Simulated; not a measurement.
Take a crystal in which Ru has been replaced by Pd on all its sites, with the cell rescaled by a rough guess (in some cases also distorted within its space group) and nothing relaxed:

```
CELL_PARAMETERS angstrom
2.98132 0.00000 0.00000
0.00000 2.98132 0.00000
0.00000 0.00000 2.98132
ATOMIC_POSITIONS crystal
Al 0.00000 0.00000 0.00000
Pd 0.50000 0.50000 0.50000
```

Level of theory: DFT PBEsol, scalar-relativistic, plane waves, PAW.

Settings: cutoff 420 eV, Γ-centred mesh 14×14×14 on the computed 2-atom cell, Gaussian smearing of 0.10 eV; no spin polarisation.

Problem. Will this cell want to expand or contract, and how hard?

Solution. The pressure is 12.0 GPa (positive in compression), so the cell would expand.

Problem. Is it a metal on this mesh?

Solution. Yes, a band crosses the Fermi level.

Problem. What is its energy against the elements in their standard states?

Solution. -0.864 eV/atom at this unrelaxed geometry, with the elements in the same functional.

Timing: 3 timed runs behind this needed 0.42 to 1.6 s of wall time each, on 1 to 4 threads (processor not recorded). Among them: PBEsol single point, 1.3 s on one thread. The program was a development build.
